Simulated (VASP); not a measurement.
LiBr:

```
CELL_PARAMETERS angstrom
0.00000 2.75065 2.75065
2.75065 0.00000 2.75065
2.75065 2.75065 0.00000
ATOMIC_POSITIONS crystal
Br 0.50000 0.50000 0.50000
Li 0.00000 0.00000 0.00000
```

Base run:

| Item | Value |
| --- | --- |
| Program | VASP 6.6.1 |
| Functional | PBE |
| Potentials or basis | VASP PAW PBE potentials, release 54 (Br, Li_sv) |
| Cutoff | 520 eV |
| k mesh | 8 × 8 × 8 |
| Occupations | gaussian, width 0.02 eV |
| Spin | no spin polarisation |

Its results: band gap on the k mesh 4.95 eV, direct.

Question: The run is repeated on the same cell with these changes: functional from PBE to RPBE; potentials or basis from VASP PAW PBE potentials, release 54 (Br, Li_sv) to VASP PAW PBE potentials, release 64 (Br_GW, Li_GW); cutoff from 520 eV to 550 eV; valence electrons from 10 to 8. What comes out?

Answer: Band gap on the k mesh 5.13 eV, direct.

Run times: of two timed runs behind this (inputs of 2 atoms), the shorter needed 8.1 s of wall time and the longer 14 s, on one MPI rank of Intel Xeon Platinum 8488C (Sapphire Rapids) or Intel Xeon Platinum 8559C (Emerald Rapids). The hosts were shared with other jobs.
